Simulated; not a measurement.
# CdSe, one structure, two calculations

Cell: a structure deposited in the COD, ions relaxed with PBE at fixed cell.

```
Cd Se
1.0
     4.29900    0.00000    0.00000
    -2.14950    3.72304    0.00000
     0.00000    0.00000    7.01000
Cd Se
2 2
Direct
  0.33333 0.66667 0.00048
  0.66667 0.33333 0.50048
  0.33333 0.66667 0.37631
  0.66667 0.33333 0.87631
```

Atoms are numbered from 1 in the order listed; like atoms form one site, named after its first atom.

First run. All values are calculated (DFT, PBE, plane waves and PAW, scalar-relativistic, 420 eV cutoff, Γ-centred 12×12×6 k-points, Fermi–Dirac smearing 0.02 eV), not measured.

| site | atom | V_zz (10²¹ V/m²) | η |
| --- | --- | --- | --- |
| Cd | 1 | 0.17 | 0.00 |
| Se | 3 | 0.15 | 0.00 |

Second run. The same atoms and settings, except that the functional is LDA.

(1) What does the second run give?

Answers

(1) 

```csv
site,atom,V_zz,η,change of V_zz
Cd,1,0.14,0.00,-0.03
Se,3,0.11,0.00,-0.04
```

The largest change of V_zz is on Se, from 0.15 to 0.11.

Without spin–orbit coupling (the program notes it for Cd) the gradients can shift by some per cent, and by up to a factor of two, as the program warns.
For the second run: With a gap of 0.4 eV on this mesh, the gradients can still move by some per cent as the k-mesh gets denser.

Of two timed runs behind this (inputs of 4 atoms), the shorter took 31 s of wall time and the longer 38 s, on one thread of Intel Xeon Platinum 8375C (Ice Lake). Launch command: `dft run input.yaml --threads 1 --pin off --max-ram 3072MiB --backend cpu --events-out ev --progress --plain --runs-dir out`. The hosts were shared, and the program was a development build.
